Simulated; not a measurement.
Here is a calculation.

The input input.yaml:

```yaml
crystal:
  lattice:
    - [2.842, 0.0, 0.0]
    - [0.0, 2.842, 0.0]
    - [0.0, 0.0, 3.809]
  atoms:
    - { symbol: Rh, position: [0.5, 0.5, 0.5] }
    - { symbol: Nb, position: [0.0, 0.0, 0.0] }
hamiltonian:
  xc: blyp
  pseudopotentials: { kind: paw }
kpoints:
  mp_grid: { grid: [9, 9, 7] }
scf:
  occupations: { method: fermi_dirac, width: 0.05 }
output:
  forces: true
  stress: true
  eigenvalues: true
  write_density: true
  write_potential: true
  elf: true
  volumetric_format: npy
relax:
  f_tol: 0.01
  max_steps: 40
  cell: { stress_tol: 0.05 }
```

Potentials or basis: built-in PAW.

Command:

```sh
$ dft run input.yaml --threads 2 --pin off --max-ram 5632MiB --backend cpu --events-out ev --progress --plain --runs-dir out
```

(1) Predict the space group after relaxing (to 0.05 Å).

(2) What does it give for the relaxed cell?

(3) Estimate the band gap on the k mesh.

Answers

(1) P4/mmm (No. 123).

(2) a = 2.898 Å, b = 2.898 Å, c = 3.941 Å, α = 90.00°, β = 90.00°, γ = 90.00°.

(3) none (metal or under the smearing width).

Run time: a run of the BLYP cell relaxation behind this (2 atoms in its input) took 7.3 s of wall time on 2 threads of Arm Neoverse V1, with a peak memory of 0.34 GiB. The host was shared, so the time is rough. The program was a development build.
